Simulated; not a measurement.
# TiRu: the cost of one run

Computed with an electronic-structure code (DFT r2SCAN, scalar-relativistic, plane waves, PAW, unless a step's input says otherwise).

**1. The system as given**

Symmetry: Pm-3m, No. 221, cubic system. The conventional cell has a = 3.067 Å, b = 3.067 Å, c = 3.067 Å, α = 90.00°, β = 90.00°, γ = 90.00°. Ti (site symmetry m-3m) is surrounded by 8 Ru at 2.66 Å. Ru (site symmetry m-3m) is surrounded by 8 Ti at 2.66 Å.

Coordinates:

```xyz
2
Lattice="3.0670 0.0000 0.0000 0.0000 3.0670 0.0000 0.0000 0.0000 3.0670" Properties=species:S:1:pos:R:3 pbc="T T T"
Ti    1.5335    1.5335    1.5335
Ru    0.0000    0.0000    0.0000
```

The structure comes from the Crystallography Open Database.

(A quick probe on a coarse mesh, which set the mesh and smearing, is not shown.)

**3. Full relaxation**

Contents of input.yaml:

```yaml
crystal:
  lattice:
    - [3.067, 0.0, 0.0]
    - [0.0, 3.067, 0.0]
    - [0.0, 0.0, 3.067]
  atoms:
    - { symbol: Ti, position: [0.5, 0.5, 0.5] }
    - { symbol: Ru, position: [0.0, 0.0, 0.0] }
basis:
  ecutwfc: 520.0
kpoints:
  mp_grid: { grid: [14, 14, 14] }
hamiltonian:
  xc: r2scan
scf:
  occupations: { method: gaussian, width: 0.1 }
output:
  forces: true
  stress: true
  eigenvalues: true
relax:
  adjacent_minimum: "off"
  f_tol: 0.005
  max_steps: 80
  cell: { stress_tol: 0.05 }
```

Started as:

```bash
$ dft run input.yaml --threads 1 --pin off --max-ram 2048MiB --backend cpu --events-out ev --progress --plain --runs-dir out
```

What time and memory should one allow on 1 thread of Intel Xeon Platinum 8488C (Sapphire Rapids), shared host?

About 29 s, with a peak of 0.51 GiB.
